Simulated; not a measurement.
Runs of the program on LaSe. Symmetry: Fm-3m, No. 225, cubic system. The conventional cell has a = 6.060 Å, b = 6.060 Å, c = 6.060 Å, α = 90.00°, β = 90.00°, γ = 90.00°. La (site symmetry m-3m) is surrounded by 6 Se at 3.03 Å. Se (site symmetry m-3m) has 6 La at 3.03 Å as nearest neighbours.

```tsv
task	level	cell	k mesh	q mesh	points for each segment of the path	atoms under strain	gap on the mesh (eV)	pressure (GPa)	relaxed volume (Å³/atom)
relaxation of cell and atoms	BLYP+D3(BJ)	relaxed	8 × 8 × 8	-	-	-	-	0.0	(a)
relaxation of cell and atoms	revPBE+D3(BJ)	relaxed	8 × 8 × 8	-	-	-	none	0.0	27.12
relaxation of cell and atoms	RPBE+D3(BJ)	relaxed	8 × 8 × 8	-	-	-	-	0.0	22.36
relaxation of cell and atoms	BLYP+D4	relaxed	8 × 8 × 8	-	-	-	none	0.0	28.41
phonons	PBE	as given	6 × 6 × 6	2 × 2 × 2	8	-	none	-	-
elastic constants	LDA	as given	6 × 6 × 6	-	-	relaxed	none	-3.2	-
relaxation of cell and atoms	RPBE+D4	relaxed	8 × 8 × 8	-	-	-	none	0.0	27.66
relaxation of cell and atoms	PBEsol+D4	relaxed	8 × 8 × 8	-	-	-	-	0.0	26.83
elastic constants	PBE	as given	6 × 6 × 6	-	-	relaxed	none	(b)	-
relaxation of cell and atoms	revPBE+D4	relaxed	8 × 8 × 8	-	-	-	none	0.0	27.60
phonons	LDA	as given	6 × 6 × 6	2 × 2 × 2	8	-	none	-	-
relaxation of cell and atoms	PBEsol+D3(BJ)	relaxed	8 × 8 × 8	-	-	-	-	0.0	26.30
```

Alike in all rows: potentials or basis built-in PAW; no spin polarisation; cutoff (eV) 420; smearing fermi-dirac 0.05 eV.

**Question.** Fill in the values left out.

**Answer.** (a) 27.67; (b) 1.6.

Caveats: the PAW data sets come from PBE, with cores solved anew for the run's functional, which leaves a small shift of forces and pressure (some runs); the plane-wave basis is chosen anew once the cell has moved, so the energies of steps on either side of that aren't comparable (some runs); pairwise dispersion overbinds metals, which lowers pressure and volume (some runs); elastic constants of metals need much finer meshes, so these are rough (some runs); the volume moved by over 15 % (some runs); the volume moved by -20 % from the deposited cell, more than functionals usually miss (some runs); some levels weren't fully converged (some runs).

A k mesh can miss the band edges, and the runs leave out spin-orbit coupling on La, Se.

A gap of «none» marks a metal or a gap under the smearing width.

Timing: 12 timed runs behind this took 3.2 to 17 s of wall time each (median 4.5 s), on 2 threads of Arm Neoverse V2. For example: BLYP+D3(BJ) cell relaxation (2 atoms), 3.2 s; revPBE+D4 cell relaxation (2 atoms), 3.7 s; revPBE+D3(BJ) cell relaxation (2 atoms), 4.4 s; PBEsol+D3(BJ) cell relaxation (2 atoms), 4.7 s; PBE elastic-constant run (2 atoms), 4.8 s; PBE phonon run, 17 s. Launch command: `dft run input.yaml --threads 2 --pin off --max-ram 5632MiB --backend cpu --events-out ev --progress --plain --runs-dir out`. This isn't a like-for-like benchmark. The hosts were shared, and the program was a development build.
